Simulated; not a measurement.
# Computed properties of ZnAg2SnS4 (I-42m)

All numbers come from a PAW code. The values are computed, non-magnetic, and not measurements.

ZnAg2SnS4 (I-42m) from a database structure, relaxed with r2SCAN. It is tetragonal, I-42m (No. 121); a = 5.484 Å, c = 12.188 Å in the conventional setting, 22.91 Å³ an atom. Zn has 4 S at 2.35 Å; Ag has 4 S at 2.55 Å; Sn has 4 S at 2.43 Å; S has 1 Zn at 2.35 Å and 1 Sn at 2.43 Å and 2 Ag at 2.55 Å.

```cif
data_structure
_symmetry_space_group_name_H-M 'P 1'
_symmetry_Int_Tables_number 1
_cell_length_a 7.2232
_cell_length_b 7.2232
_cell_length_c 7.2232
_cell_angle_alpha 135.377
_cell_angle_beta 135.377
_cell_angle_gamma 64.945
_cell_volume 183.30
loop_
_atom_site_label
_atom_site_type_symbol
_atom_site_fract_x
_atom_site_fract_y
_atom_site_fract_z
_atom_site_occupancy
Zn1 Zn 0.00000 0.00000 0.00000 1
Ag1 Ag 0.75000 0.25000 0.50000 1
Ag2 Ag 0.25000 0.75000 0.50000 1
Sn1 Sn 0.50000 0.50000 0.00000 1
S1 S 0.64120 0.12962 0.00000 1
S2 S 0.12962 0.64120 0.00000 1
S3 S 0.35880 0.35880 0.48842 1
S4 S 0.87038 0.87038 0.51158 1
```

Relaxed lattice by functional, symmetry kept:
```json
{"functional": "PBE", "k mesh": "6×6×6", "a (Å)": "5.565", "c (Å)": "12.167", "volume (Å³/atom)": "23.55"}
{"functional": "r2SCAN", "k mesh": "6×6×6", "a (Å)": "5.484", "c (Å)": "12.188", "volume (Å³/atom)": "22.91"}
```

Gaps on the r2SCAN cell, each the least over its mesh and the special points:
```
  level  k mesh  gap (eV)    kind  edges  least direct gap (eV)
    PBE   6×6×6      0.30  direct      Γ                   0.30
PBE+SOC   6×6×6      0.28  direct      Γ                   0.28
 r2SCAN   6×6×6      0.67  direct      Γ                   0.67
  HSE06   4×4×4      1.34  direct      Γ                   1.34
   PBE0   4×4×4      1.99  direct      Γ                   1.99
```
PBE, PBE+SOC: smearing of 0.02 eV; the others have fixed occupations.
Wave cutoffs: 420 eV, 500 eV (r2SCAN).

HSE06 gives a direct gap of 1.34 eV at Γ. Spin-orbit coupling changes the PBE gap by -0.018 eV, to 0.28 eV. With so small a gap spin-orbit coupling can invert the bands, which the size of the gap doesn't show: the edges may have crossed and parted again.

r2SCAN covers 35 % of the step from PBE to HSE06, while HSE06 needs about 10 times r2SCAN's rough cost (on a coarser mesh). Spin-orbit coupling moves PBE's least or direct gap by up to 0.018 eV, so it can be left out where a tenth of an eV counts. Among these functionals the gap stays direct.

Only the levels marked +SOC include spin-orbit coupling.

Timing: 7 timed runs behind this (inputs of 8 atoms) took 21 s to 4 min of wall time each (median 70 s), on 4 threads of Arm Neoverse V1. Of these: PBE band structure, 21 s; r2SCAN single point, 22 s; PBE relaxation, 27 s; r2SCAN relaxation, 70 s; HSE06 single point, 3.7 min; PBE0 single point, 4 min. Launch command: `dft run input.yaml --threads 4 --pin off --max-ram 5529MiB --backend cpu --events-out ev --progress --plain --runs-dir out`. This isn't a like-for-like benchmark. The hosts were shared, so the times are rough. The program was a development build.
